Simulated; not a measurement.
K2S:

```
K S
1.0
     0.00000    3.70694    3.70694
     3.70694    0.00000    3.70694
     3.70694    3.70694    0.00000
K S
2 1
Cartesian
  1.8535 1.8535 1.8535
  5.5604 5.5604 5.5604
  0.0000 0.0000 0.0000
```

The cell is a database's computed one.

| Property | Result |
| --- | --- |
| Program | unnamed code |
| Task | single point |
| Functional | PBE |
| Potentials or basis | all-electron LAPW, scalar-relativistic |
| Cutoff | 130 eV (chosen from the basis error) |
| Basis error allowed | 0.001 eV/atom |
| k mesh | 6 × 6 × 6 |
| Occupations | fermi-dirac, width 0.05 eV |
| Spin | no spin polarisation |

On this cell: pressure 0.4 GPa; largest force zero by symmetry; band gap on the k mesh 2.37 eV, indirect (least direct gap 2.56 eV).

The same run follows on a disturbed copy (atoms moved at random, drawn with an rms of 0.05 Å):

```
K S
1.0
     0.00000    3.70694    3.70694
     3.70694    0.00000    3.70694
     3.70694    3.70694    0.00000
K S
2 1
Direct
  0.25583 0.23884 0.25856
  0.74806 0.75261 0.75736
  0.99121 0.01335 0.00183
```

Q: What changes?

A: The energy moves by +2.9 meV/atom; pressure 0.4 GPa; largest force 0.164 eV/Å; band gap on the k mesh 2.36 eV, indirect (least direct gap 2.55 eV).

Forces in eV/Å, atoms in the order of the input:
```
K    0.092 -0.100  0.038
K   -0.004 -0.032  0.006
S   -0.088  0.131 -0.043
```

Stress tensor (GPa, compression positive):
```
 0.42  0.02 -0.06
 0.02  0.41  0.08
-0.06  0.08  0.43
```

A k mesh can miss the band edges.

Of two timed runs behind this (PBE single point; inputs of 3 atoms), the shorter took 1.7 s of wall time and the longer 19 s, on 2 threads of Arm Neoverse V2. Launch command: `dft run input.yaml --threads 2 --pin off --max-ram 6144MiB --backend cpu --events-out ev --progress --plain --runs-dir out`. The hosts were shared, so the times are rough. The program was a development build.
